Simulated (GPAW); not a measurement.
# LuAl3 in GPAW: convergence with k mesh

Input of the first run (k mesh 2 × 2 × 2); the others differ in this setting and in those tied to it:

The input run.py:

```python
from ase.dft.bandgap import bandgap
from ase.io import read, write
from ase.units import GPa
from gpaw import GPAW, PW

atoms = read('POSCAR')

calc = GPAW(mode=PW(800),
            xc='PBE',
            kpts={'size': (2, 2, 2), 'gamma': True},
            occupations={'name': 'fermi-dirac', 'width': 0.05},
            nbands=34,
            convergence={'density': 1e-05, 'energy': 1e-05},
            maxiter=100,
            txt='gpaw.txt')
atoms.calc = calc
energy = atoms.get_potential_energy()
forces = atoms.get_forces()
stress = atoms.get_stress()
calc.write('gs.gpw')
write('result.traj', atoms)
print(f'Energy: {energy:.6f} eV')
print('Forces (eV/A):')
print(forces.round(4))
print('Stress (GPa):', (stress / GPa).round(3))
print('Fermi level:', round(calc.get_fermi_level(), 4), 'eV')
print(f'Gap: {bandgap(calc)[0]:.4f} eV, direct: {bandgap(calc, direct=True)[0]:.4f} eV')
```

File POSCAR:

```
LuAl3
1.0
    4.1685422600      0.0000000000      0.0000000000
    0.0000000000      4.1685422600      0.0000000000
    0.0000000000      0.0000000000      4.1685422600
Lu Al
1 3
Direct
    0.0000000000      0.0000000000      0.0000000000
    0.5000000000      0.0000000000      0.5000000000
    0.5000000000      0.5000000000      0.0000000000
    0.0000000000      0.5000000000      0.5000000000
```

Potentials or basis: GPAW PAW data sets (gpaw-data 1.2.1), pw.

The run is started by

```bash
$ OMP_NUM_THREADS=1 python run.py
```

The cell comes from a database or a generator and needn't be the stable form of this composition.

Hardware: 1 thread of Arm Neoverse V2, on a shared host.

Question: The values tried are 2 × 2 × 2, 3 × 3 × 3, 4 × 4 × 4, 5 × 5 × 5, 6 × 6 × 6, 7 × 7 × 7, 9 × 9 × 9, loosest first. From which on does the energy stay within 1 meV/atom of the tightest run that finished?

Answer: From 6 × 6 × 6 on.

| k mesh | energy less the tightest run, at zero smearing (meV/atom) | pressure (GPa) | SCF cycles | CPU time (s) | peak memory (GiB) |
| --- | --- | --- | --- | --- | --- |
| 2 × 2 × 2 | 300.79 | 3.71 | 10 | 13 | 0.2 |
| 3 × 3 × 3 | 50.96 | 1.03 | 10 | 13 | 0.2 |
| 4 × 4 × 4 | 28.42 | 2.35 | 10 | 24 | 0.21 |
| 5 × 5 × 5 | -3.47 | 1.28 | 10 | 24 | 0.21 |
| 6 × 6 × 6 | 0.86 | 1.44 | 10 | 44 | 0.24 |
| 7 × 7 × 7 | -0.92 | 1.21 | 10 | 43 | 0.24 |
| 9 × 9 × 9 | 0.00 | 1.39 | 10 | 77 | 0.28 |

Not settled before the last step: the pressure (to 0.1 GPa). Meshes of other sizes hit other points, so gaps and Fermi surfaces needn't settle smoothly. The tightest run that finished is the yardstick and may itself not be fully converged.

Caveat, for the tightest run too: one-centre terms of the f shell are cut off. Spin-orbit coupling is left out, which matters for the levels of Lu.
